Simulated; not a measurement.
# Ag3Sn: one candidate structure, part 2 of 4

Where does Ag3Sn go from the start given, structure reported for this formula (Pmmn, No. 59)?

DFT PBE, scalar-relativistic, plane waves, PAW. Earlier steps stand in the parts before.

**3. A loose first relaxation**

File input.yaml:

```yaml
crystal:
  lattice:
    - [4.7802, 0.0, 0.0]
    - [0.0, 5.968, 0.0]
    - [0.0, 0.0, 5.1843]
  atoms:
    - { symbol: Ag, position: [0.0, 0.75, 0.3369] }
    - { symbol: Ag, position: [0.0, 0.25, 0.3369] }
    - { symbol: Ag, position: [0.5, 0.25, 0.6631] }
    - { symbol: Ag, position: [0.5, 0.75, 0.6631] }
    - { symbol: Ag, position: [0.5, 0.0, 0.1723] }
    - { symbol: Ag, position: [0.0, 0.5, 0.8277] }
    - { symbol: Sn, position: [0.0, 0.0, 0.8313] }
    - { symbol: Sn, position: [0.5, 0.5, 0.1687] }
basis:
  ecutwfc: 420
kpoints:
  mp_grid: { grid: [4, 4, 4] }
hamiltonian:
  xc: pbe
scf:
  occupations: { method: gaussian, width: 0.1 }
  lower_state_search: "off"
output:
  forces: true
  stress: true
  eigenvalues: true
relax:
  adjacent_minimum: "off"
  f_tol: 0.04
  max_steps: 70
  cell: { stress_tol: 0.4 }
```

On the command line:

```sh
> dft run input.yaml --threads 1 --pin off --max-ram 2560MiB --backend cpu --events-out ev --progress --plain --runs-dir out
```

What it wrote:

```text
Warning: RAYON_NUM_THREADS=1 ignored (pool sized by the plan → 1); use --threads N
Engine: dft, aarch64-unknown-linux-gnu
Pseudopotentials: kind: paw
Pseudopotential: Ag, paw, valence charge 19, recommended cutoff 420 eV (normal), Ag.paw
Pseudopotential: Sn, paw, valence charge 14, recommended cutoff 420 eV (normal), Sn.paw
Functional definition: PBE
  parameter kappa = 0.804
  parameter beta = 0.06672455060314922
  exchange = pbe_x(kappa = kappa, mu = beta*pi^2/3)
  correlation = pbe_c(beta = beta)
Crystal: 8 atoms, lattice volume = 147.899 Å³
Basis set: ecut = 420 eV, 2889 PW (Γ), exchange–correlation on 64×80×72 points (8 copies of the dense FFT grid, shifted against one another)
Bands: 86, of which v1, the nominal top of the filled ones, is band 71 counted from 1 (70 counted from 0)
Symmetry: 8 space group operations
Space group: Pmmn (ITA 59), of the structure as read, at distance tolerance 5.3e-5 Å
k-points: 27 of 64
Non-local potential: Ag, projectors of the file, l = 0: 3, l = 1: 2, l = 2: 2, l = 3: 1
Non-local potential: Sn, projectors of the file, l = 0: 2, l = 1: 2, l = 2: 2, l = 3: 2
PAW form: soft (Blöchl's): semilocal exchange-correlation on the pseudo side does not see the compensation charge
PAW one-centre angular grid: Ag, 590 points (default); XC on 64 Gauss nodes
PAW one-centre angular grid: Sn, 590 points (default); XC on 64 Gauss nodes
Initial density: superposition of atomic densities (neutral atoms: chi_scale 0, normalization atom), corrected by the library's trained network
Initial wavefunctions: pseudopotential atomic-orbital guess
Functional: x = pbe(κ = 0.804, μ = 0.2195149727645171), c = pbe(β = 0.06672455060314922)
SCF iter   1: F=—  HF=-57591.814567 eV  |F-HF|=—  |Δ(HF+E_count)|=         —  Δρ=1.99e-3  dr2=3.93e-3  ethr=1.77e-3  ⟨swp⟩=5.9  Hψ=8503  notcnv=0  defer=42
preconditioner: auto → Kerker (q_TF=auto, 2.710 Å⁻¹)  [metal: Δε(μ)=0.036 eV  Ē_g=13.610 eV  σ=0.100 eV  W_gap=0.19  n_scr=44 (ndim 8)  ℏωp=29.6 eV  f_vac=0.000  D(μ)=2.37/eV (n_scr^D=14)]
SCF iter   2: F=—  HF=-57591.815409 eV  |F-HF|=—  |Δ(HF+E_count)|=   8.42e-4  Δρ=1.17e-3  dr2=1.58e-3  ethr=2.77e-6  ⟨swp⟩=2.1  Hψ=3769  notcnv=0  defer=64
SCF iter   3: F=—  HF=-57591.815524 eV  |F-HF|=—  |Δ(HF+E_count)|=   1.15e-4  Δρ=2.71e-4  dr2=1.59e-4  ethr=1.11e-6  ⟨swp⟩=2.1  Hψ=3113  notcnv=0  defer=64
SCF iter   4: F=—  HF=-57591.815498 eV  |F-HF|=—  |Δ(HF+E_count)|=   2.58e-5  Δρ=9.98e-5  dr2=1.56e-5  ethr=1.12e-7  ⟨swp⟩=2.0  Hψ=3089  notcnv=0  defer=64
SCF iter   5: F=—  HF=-57591.815252 eV  |F-HF|=—  |Δ(HF+E_count)|=   2.46e-4  Δρ=2.78e-5  dr2=1.31e-6  ethr=1.10e-8  ⟨swp⟩=2.0  Hψ=3089  notcnv=0  defer=64
SCF iter   6: F=—  HF=-57591.815252 eV  |F-HF|=—  |Δ(HF+E_count)|=   2.37e-7  Δρ=1.06e-5  dr2=1.43e-7  ethr=9.20e-10  ⟨swp⟩=2.0  Hψ=3578  notcnv=0  defer=64
SCF iter   7: F=-57591.815252 eV  HF=-57591.815252 eV  |F-HF|=2.11e-9  |Δ(HF+E_count)|=   2.37e-8  Δρ=2.46e-6  dr2=8.72e-9  ethr=7.04e-11  ⟨swp⟩=9.3  Hψ=10122  notcnv=0
SCF 1 converged in 7 iterations: F = -57591.815252 eV  dr2 = 8.72e-9
relax step   1: F+E_penalty+E_count = -57591.81525219 eV  Δ(F+E_penalty+E_count) = +0.000e0 eV  max|allowed force component| = 3.271e-2 eV/Å  Δτ_max = 0.0000 Å  P = +4.247 GPa  Ω = 147.899 Å³  (7 SCF iters, dr2 threshold 1.00e-7 eV, accepted)
Crystal: 8 atoms, lattice volume = 163.598 Å³
Basis set: ecut = 420 eV, 3193 PW (Γ), exchange–correlation on 64×80×72 points (8 copies of the dense FFT grid, shifted against one another)
Initial density: handed on by an earlier stage of this run
Initial wavefunctions: those handed on with the density
iter 1 solved again at ethr=1.58e-4 eV; its pass at ethr=3.10e-3 eV (dr2=2.24e-1 eV) is discarded
SCF iter   1: F=—  HF=-57591.873337 eV  |F-HF|=—  |Δ(HF+E_count)|=         —  Δρ=9.94e-3  dr2=2.26e-1  ethr=1.58e-4  ⟨swp⟩=2.3  Hψ=10513  notcnv=0
preconditioner: auto → Resta (q_TF=auto, 2.665 Å⁻¹)  ε∞=5.7  [insulator: Δε(μ)=0.109 eV  Ē_g=13.020 eV  σ=0.100 eV  W_gap=0.54  n_scr=52 (ndim 8)  ℏωp=28.1 eV  f_vac=0.000  D(μ)=2.65/eV (n_scr^D=14)  ε∞_Penn≈5.7]
SCF iter   2: F=—  HF=-57591.816474 eV  |F-HF|=—  |Δ(HF+E_count)|=   5.69e-2  Δρ=3.38e-3  dr2=1.58e-2  ethr=1.58e-4  ⟨swp⟩=2.0  Hψ=3605  notcnv=0
SCF iter   3: F=—  HF=-57591.813062 eV  |F-HF|=—  |Δ(HF+E_count)|=   3.41e-3  Δρ=1.73e-3  dr2=3.90e-3  ethr=1.11e-5  ⟨swp⟩=1.0  Hψ=2660  notcnv=0  defer=2
SCF iter   4: F=—  HF=-57591.812619 eV  |F-HF|=—  |Δ(HF+E_count)|=   4.43e-4  Δρ=2.64e-4  dr2=7.29e-5  ethr=2.75e-6  ⟨swp⟩=2.0  Hψ=3065  notcnv=0  defer=2
SCF iter   5: F=—  HF=-57591.812280 eV  |F-HF|=—  |Δ(HF+E_count)|=   3.39e-4  Δρ=5.29e-5  dr2=4.28e-6  ethr=5.13e-8  ⟨swp⟩=2.0  Hψ=3706  notcnv=0  defer=2
SCF iter   6: F=-57591.812279 eV  HF=-57591.812280 eV  |F-HF|=2.76e-7  |Δ(HF+E_count)|=   3.41e-8  Δρ=1.57e-5  dr2=3.85e-7  ethr=5.63e-10  ⟨swp⟩=8.7  Hψ=10354  notcnv=0
SCF 2 converged in 6 iterations: F = -57591.812279 eV  dr2 = 3.85e-7
relax step   2: F+E_penalty+E_count = -57591.81227948 eV  Δ(F+E_penalty+E_count) = +2.973e-3 eV  max|allowed force component| = 4.759e-2 eV/Å  Δτ_max = 0.0212 Å  P = -3.669 GPa  Ω = 163.598 Å³  energy of the carried Pulay correction = -5.927e-3 eV  (6 SCF iters, dr2 threshold 8.00e-7 eV, accepted)
Crystal: 8 atoms, lattice volume = 156.281 Å³
Basis set: ecut = 420 eV, 3021 PW (Γ), exchange–correlation on 64×80×72 points (8 copies of the dense FFT grid, shifted against one another)
iter 1 solved again at ethr=2.75e-5 eV; its pass at ethr=3.10e-3 eV (dr2=3.91e-2 eV) is discarded
SCF iter   1: F=—  HF=-57591.927280 eV  |F-HF|=—  |Δ(HF+E_count)|=         —  Δρ=4.38e-3  dr2=4.00e-2  ethr=2.75e-5  ⟨swp⟩=1.9  Hψ=9268  notcnv=0
preconditioner: auto → Resta (q_TF=auto, 2.685 Å⁻¹)  ε∞=5.8  [insulator: Δε(μ)=0.106 eV  Ē_g=13.200 eV  σ=0.100 eV  W_gap=0.52  n_scr=44 (ndim 8)  ℏωp=28.8 eV  f_vac=0.000  D(μ)=2.87/eV (n_scr^D=18)  ε∞_Penn≈5.8]
SCF iter   2: F=—  HF=-57591.917143 eV  |F-HF|=—  |Δ(HF+E_count)|=   1.01e-2  Δρ=1.41e-3  dr2=2.49e-3  ethr=2.75e-5  ⟨swp⟩=2.0  Hψ=3176  notcnv=0
SCF iter   3: F=—  HF=-57591.916617 eV  |F-HF|=—  |Δ(HF+E_count)|=   5.26e-4  Δρ=7.31e-4  dr2=6.04e-4  ethr=1.75e-6  ⟨swp⟩=1.5  Hψ=2347  notcnv=0
SCF iter   4: F=—  HF=-57591.916197 eV  |F-HF|=—  |Δ(HF+E_count)|=   4.20e-4  Δρ=1.04e-4  dr2=1.04e-5  ethr=4.25e-7  ⟨swp⟩=2.6  Hψ=3894  notcnv=0
SCF iter   5: F=-57591.916201 eV  HF=-57591.916201 eV  |F-HF|=3.50e-7  |Δ(HF+E_count)|=   3.60e-6  Δρ=2.17e-5  dr2=6.82e-7  ethr=5.63e-10  ⟨swp⟩=7.3  Hψ=10075  notcnv=0
SCF 3 converged in 5 iterations: F = -57591.916201 eV  dr2 = 6.82e-7
relax step   3: F+E_penalty+E_count = -57591.91620062 eV  Δ(F+E_penalty+E_count) = -1.039e-1 eV  max|allowed force component| = 2.473e-2 eV/Å  Δτ_max = 0.0051 Å  P = -0.591 GPa  Ω = 156.281 Å³  energy of the carried Pulay correction = -3.236e-3 eV  (5 SCF iters, dr2 threshold 8.00e-7 eV, accepted)
Crystal: 8 atoms, lattice volume = 155.306 Å³
Basis set: ecut = 420 eV, 3015 PW (Γ), exchange–correlation on 64×80×72 points (8 copies of the dense FFT grid, shifted against one another)
iter 1 solved again at ethr=9.00e-7 eV; its pass at ethr=3.10e-3 eV (dr2=1.28e-3 eV) is discarded
SCF iter   1: F=—  HF=-57591.922597 eV  |F-HF|=—  |Δ(HF+E_count)|=         —  Δρ=8.13e-4  dr2=1.09e-3  ethr=9.00e-7  ⟨swp⟩=2.7  Hψ=11202  notcnv=0
preconditioner: auto → Kerker (q_TF=auto, 2.688 Å⁻¹)  [metal: Δε(μ)=0.058 eV  Ē_g=13.270 eV  σ=0.100 eV  W_gap=0.31  n_scr=44 (ndim 8)  ℏωp=28.9 eV  f_vac=0.000  D(μ)=2.74/eV (n_scr^D=18)]
SCF iter   2: F=—  HF=-57591.922372 eV  |F-HF|=—  |Δ(HF+E_count)|=   2.25e-4  Δρ=4.02e-4  dr2=2.45e-4  ethr=7.69e-7  ⟨swp⟩=2.3  Hψ=3186  notcnv=0
SCF iter   3: F=—  HF=-57591.922030 eV  |F-HF|=—  |Δ(HF+E_count)|=   3.42e-4  Δρ=1.42e-4  dr2=3.21e-5  ethr=1.73e-7  ⟨swp⟩=2.4  Hψ=3115  notcnv=0
SCF iter   4: F=—  HF=-57591.922028 eV  |F-HF|=—  |Δ(HF+E_count)|=   1.78e-6  Δρ=3.44e-5  dr2=1.87e-6  ethr=2.26e-8  ⟨swp⟩=2.1  Hψ=3257  notcnv=0
SCF iter   5: F=-57591.922028 eV  HF=-57591.922028 eV  |F-HF|=4.24e-8  |Δ(HF+E_count)|=   1.95e-7  Δρ=9.30e-6  dr2=1.31e-7  ethr=5.63e-10  ⟨swp⟩=5.7  Hψ=8850  notcnv=0
SCF 4 converged in 5 iterations: F = -57591.922028 eV  dr2 = 1.31e-7
relax step   4: F+E_penalty+E_count = -57591.92202795 eV  Δ(F+E_penalty+E_count) = -5.827e-3 eV  max|allowed force component| = 1.259e-2 eV/Å  Δτ_max = 0.0091 Å  P = -0.017 GPa  Ω = 155.306 Å³  energy of the carried Pulay correction = -2.862e-3 eV  (5 SCF iters, dr2 threshold 8.00e-7 eV, accepted)
Basis set: ecut = 420 eV, 3015 PW (Γ), exchange–correlation on 64×90×72 points (8 copies of the dense FFT grid, shifted against one another)
Initial wavefunctions: pseudopotential atomic-orbital guess (no wavefunctions were taken with the density)
iter 1 solved again at ethr=3.57e-8 eV; its pass at ethr=3.10e-3 eV (dr2=5.07e-5 eV) is discarded
SCF iter   1: F=—  HF=-57591.924539 eV  |F-HF|=—  |Δ(HF+E_count)|=         —  Δρ=1.65e-4  dr2=4.90e-6  ethr=3.57e-8  ⟨swp⟩=3.8  Hψ=14423  notcnv=0
preconditioner: auto → Kerker (q_TF=auto, 2.688 Å⁻¹)  [metal: Δε(μ)=0.061 eV  Ē_g=13.274 eV  σ=0.100 eV  W_gap=0.32  n_scr=44 (ndim 8)  ℏωp=28.9 eV  f_vac=0.000  D(μ)=2.72/eV (n_scr^D=18)]
SCF iter   2: F=—  HF=-57591.924493 eV  |F-HF|=—  |Δ(HF+E_count)|=   4.63e-5  Δρ=8.22e-5  dr2=1.13e-6  ethr=3.45e-9  ⟨swp⟩=3.0  Hψ=4926  notcnv=0
SCF iter   3: F=—  HF=-57591.924513 eV  |F-HF|=—  |Δ(HF+E_count)|=   2.02e-5  Δρ=1.86e-5  dr2=8.20e-8  ethr=7.93e-10  ⟨swp⟩=2.1  Hψ=3465  notcnv=0
SCF iter   4: F=-57591.924514 eV  HF=-57591.924514 eV  |F-HF|=1.16e-9  |Δ(HF+E_count)|=   8.44e-7  Δρ=1.66e-6  dr2=4.64e-9  ethr=3.61e-12  ⟨swp⟩=4.7  Hψ=10508  notcnv=0
SCF 5 converged in 4 iterations: F = -57591.924514 eV  dr2 = 4.64e-9
relax step   5: F+E_penalty+E_count = -57591.92451410 eV  Δ(F+E_penalty+E_count) = -2.486e-3 eV  max|allowed force component| = 1.253e-2 eV/Å  Δτ_max = 0.0000 Å  P = -0.032 GPa  Ω = 155.306 Å³  stress off target by 1.31e-1 GPa  SCF on the basis re-selected at this cell (its energy is not comparable with the rows above)  (4 SCF iters)
basis re-selected at this cell: Δ(F+E_penalty+E_count) = -2.486e-3 eV, ΔP = -0.016 GPa vs the last step (what re-selecting the basis moved, of the pressure what is left beyond the Pulay correction that the steps carried, after the strain that the cell walked since its last selection, with what the two solves' SCF thresholds leave and, on support functions, any second-order correction that the steps lacked; it is no measure of the basis error at this ecutwfc). The dense FFT grid was sized anew with the basis: this SCF ran on 32×45×36 points, the steps before it on 32×40×36, so part of this shift can come from that change (see relax.cell in the input reference). This SCF's stress stands 1.31e-1 GPa from its target on what of the cell is left free (relax.cell.stress_tol is 4.00e-1 GPa) and its largest allowed force component is 1.25e-2 eV/Å (relax.f_tol is 4.00e-2 eV/Å): within both
SCF converged after 4 iterations
Free energy (F): -57591.924514 eV
Harris-Foulkes:  -57591.924514 eV  (|F-HF|=1.16e-9)
Internal energy: -57591.910916 eV  (E = F + TS)
E sigma→0 (E₀):  -57591.917715 eV
Entropy (-TS):   -0.013598 eV (-1.700 meV/atom)
Fermi energy:    15.300242 eV
--- Per-component energies (eV) ---
  E_band       = -1692.651601
  E_kinetic    = 3535.083654
  E_local      = -15873.649591  (includes V_loc(G=0)·N_el)
  E_nonlocal   = 416.171523
  E_hartree    = 7506.720582
  E_xc         = -1872.961235
  E_vxc        = -1599.990464  (∫ρ·V_xc dr)
  E_paw        = -31687.454359  (= ΣΔE_a)
  E_vpaw       = -3183.710170  (= ΣTr[D̂ρ^β])
  E_aug_tail   = 0.001901  (compensation charges beyond the density's cutoff)
  E_ewald      = -19615.823391
  E_smearing   = -0.013598  (= −TS)
  E_closure    = 0.000000  (closes the sum)
  Σ components = -57591.924514   (vs F -57591.924514, Δ=0.00e0)
--- Forces (eV/Å), atoms counted from 1 ---
  atom   1  Ag     0.00000000    -0.00566635    -0.00574178
  atom   2  Ag     0.00000000     0.00566635    -0.00574178
  atom   3  Ag    -0.00000000    -0.00566635     0.00574178
  atom   4  Ag     0.00000000     0.00566635     0.00574178
  atom   5  Ag     0.00000000     0.00000000    -0.00166357
  atom   6  Ag    -0.00000000    -0.00000000     0.00166357
  atom   7  Sn    -0.00000000     0.00000000     0.01253012
  atom   8  Sn     0.00000000    -0.00000000    -0.01253012
  max |Σ_I F_I| component: 3.47e-18 eV/Å
--- Stress (GPa, compression-positive) ---
       -0.131348       0.000000       0.000000
        0.000000       0.010169      -0.000000
        0.000000      -0.000000       0.024548
  P = ⅓ Tr σ = -0.0322 GPa (-0.322 kbar)
--- Band table (eV; the first three rows and the last of 27) ---
  k-point 0: bands = ["-76.8219", "-76.8192", "-76.8168", "-76.8147", "-76.7912", "-76.7905", "-40.3522", "-40.3345", "-40.3228", "-40.3158", "-40.3124", "-40.3068", "-40.2956", "-40.2907", "-40.2906", "-40.2904", "-40.2808", "-40.2723", "-40.2667", "-40.2640", "-40.2549", "-40.2514", "-40.2427", "-40.2420", "-6.0983", "-6.0959", "-6.0916", "-6.0905", "-6.0888", "-6.0869", "-6.0863", "-6.0846", "-6.0820", "-6.0819", "5.6766", "7.3603", "9.4659", "9.5640", "9.6234", "9.6449", "9.6463", "9.7623", "9.9455", "9.9597", "9.9994", "10.2547", "10.2718", "10.3111", "10.5106", "10.5537", "10.6520", "10.6859", "10.7238", "10.9446", "11.0468", "11.1195", "11.1690", "11.2156", "11.3593", "11.4507", "11.5075", "11.5976", "11.6050", "11.7594", "11.8751", "11.9532", "13.1095", "13.2286", "13.3749", "14.3051", "15.8771", "16.0484", "16.8719", "17.6181", "17.7914", "18.7121", "19.1226", "19.7196", "19.9015", "20.5612", "20.7374", "22.1734", "22.7425", "22.7818", "23.8412", "23.9274"]
  k-point 1: bands = ["-76.8218", "-76.8192", "-76.8169", "-76.8147", "-76.7911", "-76.7907", "-40.3515", "-40.3344", "-40.3211", "-40.3168", "-40.3136", "-40.3078", "-40.2946", "-40.2922", "-40.2904", "-40.2892", "-40.2788", "-40.2730", "-40.2658", "-40.2631", "-40.2543", "-40.2539", "-40.2456", "-40.2405", "-6.0972", "-6.0962", "-6.0922", "-6.0906", "-6.0893", "-6.0868", "-6.0857", "-6.0845", "-6.0831", "-6.0818", "5.9657", "7.2875", "9.2406", "9.4313", "9.5905", "9.5911", "9.7803", "9.8085", "9.9384", "9.9914", "9.9980", "10.2953", "10.3834", "10.4912", "10.5072", "10.5953", "10.6044", "10.6666", "10.7930", "10.8327", "11.0356", "11.0585", "11.1336", "11.1585", "11.1849", "11.3158", "11.3316", "11.6138", "11.6448", "11.7079", "11.8363", "11.9991", "12.2731", "13.1446", "14.2372", "14.5141", "15.5502", "16.3710", "17.0531", "17.4110", "17.7180", "18.9900", "19.0322", "19.4054", "20.2011", "20.8680", "21.2757", "21.7139", "22.7438", "23.1637", "23.4556", "23.6447"]
  k-point 2: bands = ["-76.8216", "-76.8192", "-76.8169", "-76.8147", "-76.7910", "-76.7908", "-40.3507", "-40.3344", "-40.3178", "-40.3178", "-40.3164", "-40.3084", "-40.2984", "-40.2906", "-40.2905", "-40.2848", "-40.2765", "-40.2736", "-40.2657", "-40.2623", "-40.2577", "-40.2538", "-40.2484", "-40.2390", "-6.0964", "-6.0957", "-6.0930", "-6.0906", "-6.0896", "-6.0868", "-6.0850", "-6.0845", "-6.0845", "-6.0815", "6.4690", "7.0043", "9.0341", "9.3644", "9.5988", "9.6821", "9.6893", "9.7496", "9.8986", "9.9920", "10.0999", "10.1632", "10.3154", "10.5378", "10.5527", "10.6362", "10.6389", "10.6756", "10.7073", "10.8846", "10.9240", "10.9938", "11.1198", "11.1368", "11.2149", "11.2549", "11.2984", "11.3377", "11.6745", "11.6815", "11.8352", "12.0440", "13.0594", "13.2239", "13.3156", "14.5455", "15.8244", "15.9944", "16.4637", "17.4473", "18.8522", "19.0598", "19.3395", "19.6326", "20.6702", "21.1062", "21.4778", "22.0547", "22.2735", "22.5726", "22.6907", "23.0925"]
  k-point 26: bands = ["-76.8180", "-76.8180", "-76.8179", "-76.8179", "-76.7912", "-76.7912", "-40.3352", "-40.3352", "-40.3277", "-40.3277", "-40.3060", "-40.3060", "-40.2981", "-40.2981", "-40.2915", "-40.2915", "-40.2750", "-40.2750", "-40.2597", "-40.2597", "-40.2506", "-40.2506", "-40.2497", "-40.2497", "-6.0917", "-6.0917", "-6.0913", "-6.0913", "-6.0893", "-6.0893", "-6.0855", "-6.0855", "-6.0813", "-6.0813", "7.3221", "7.3221", "9.3574", "9.3574", "9.7589", "9.7589", "9.8282", "9.8282", "10.0657", "10.0657", "10.1925", "10.1925", "10.5034", "10.5034", "10.5634", "10.5634", "10.6970", "10.6970", "10.7735", "10.7735", "10.7875", "10.7875", "11.0615", "11.0615", "11.0661", "11.0661", "11.6883", "11.6883", "11.6929", "11.6929", "11.8665", "11.8665", "12.4611", "12.4611", "12.6697", "12.6697", "12.7239", "12.7239", "19.6218", "19.6218", "19.6775", "19.6775", "20.7788", "20.7788", "21.5541", "21.5541", "23.0894", "23.0894", "23.5132", "23.5132", "23.9130", "23.9130"]
--- Relaxed structure (4 steps of the walk, 4 accepted, 1 SCFs on fresh bases) ---
  F+E_penalty+E_count = -57591.92451410 eV   max|allowed force component| = 1.253e-2 eV/Å   (the final SCF, on the basis selected at the relaxed cell)
  cell:  # Å, volume = 155.3061 Å³
    - [4.756734802667121, -9.661729053560985e-33, -4.022592513858514e-18]
    - [-1.1627812066836783e-32, 6.173908714768115, 3.47750380434839e-33]
    - [-4.362647246892745e-18, 3.0208483533651745e-33, 5.288339322288097]
  atoms:
    - { symbol: Ag, position: [-2.7713119884023445e-20, 0.7507188486128342, 0.3373603213613948] }
    - { symbol: Ag, position: [-2.7713119884023686e-20, 0.24928115138716578, 0.3373603213613948] }
    - { symbol: Ag, position: [0.49999999999999994, 0.25071884861283417, 0.6626396786386052] }
    - { symbol: Ag, position: [0.49999999999999994, 0.7492811513871657, 0.6626396786386052] }
    - { symbol: Ag, position: [0.49999999999999994, -4.5417316206664574e-21, 0.17745098907555837] }
    - { symbol: Ag, position: [3.10109392576716e-19, 0.49999999999999994, 0.8225490109244414] }
    - { symbol: Sn, position: [-1.6327453841288031e-19, -4.5417316206665206e-21, 0.8340120280256377] }
    - { symbol: Sn, position: [0.49999999999999994, 0.49999999999999994, 0.1659879719743621] }
```

It took 1.8 min on 1 thread of Arm Neoverse V1, shared host; peak memory 0.56 GiB.

Step by step:

| step | energy from step 1 (eV/cell) | largest force component (eV/Å) | pressure (GPa) | volume (Å³) |
| --- | --- | --- | --- | --- |
| 1 | 0.0000 | 0.0327 | 4.25 | 147.90 |
| 2 | 0.0030 | 0.0476 | -3.67 | 163.60 |
| 3 | -0.1009 | 0.0247 | -0.59 | 156.28 |
| 4 | -0.1068 | 0.0126 | -0.02 | 155.31 |
| 5 | -0.1093 | 0.0125 | -0.03 | 155.31 |

Step 1 is the start. Step 5 repeats the geometry before it on a plane-wave basis chosen anew for that cell, so its energy need not be comparable with the rows above. The walk judges its steps with a correction for the finite basis (Pulay term) that this column leaves out, so accepted steps can climb here and lower ones be refused.

|  | before | after | change |
| --- | --- | --- | --- |
| a (Å) | 4.780 | 4.757 | -0.5 % |
| b (Å) | 5.968 | 6.174 | +3.5 % |
| c (Å) | 5.184 | 5.288 | +2.0 % |
| volume (Å³/atom) | 18.49 | 19.41 | +5.0 % |
| shortest distance (Å) | 2.928 | 2.935 | +0.3 % |
| space group (0.01 Å) | Pmmn | Pmmn | same |

The run keeps the 8 symmetry operations of the start, so it could not have lowered the symmetry.

(Part 2 of 4 ends here.)
